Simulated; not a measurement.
**Convergence of ZrIr with the half-step-shifted k-point mesh**

Method: DFT PBE, scalar-relativistic, plane waves, PAW.

```
Zr Ir
1.0
     3.31800    0.00000    0.00000
     0.00000    3.31800    0.00000
     0.00000    0.00000    3.31800
Zr Ir
1 1
Direct
  0.50000 0.50000 0.50000
  0.00000 0.00000 0.00000
```

| Property | Result |
| --- | --- |
| plane-wave cutoff | 420 eV |
| occupation rule | Gaussian smearing, 0.1 eV |
| spin treatment | unpolarised |

The atoms stay fixed while the half-step-shifted k-point mesh is varied. ΔE is the energy extrapolated to zero smearing, less that of the reference run (12×12×12 Γ-centred mesh, Gaussian smearing 0.1 eV). The cell isn't necessarily relaxed at this level. Spin–orbit coupling is left out. Pressure is positive in compression.

| shifted mesh | ΔE (meV/atom) | P (GPa) | irreducible points |
| --- | --- | --- | --- |
| 6×6×6 | 24.3 | -2.06 | 10 |
| 8×8×8 | 23.5 | -1.69 | 20 |
| 10×10×10 | 5.20 | -1.79 | 35 |

Run times: 3 timed runs behind this (PBE single point; inputs of 2 atoms) took 0.38 to 0.66 s of wall time each, on 2 threads (processor not recorded). The program was a development build.
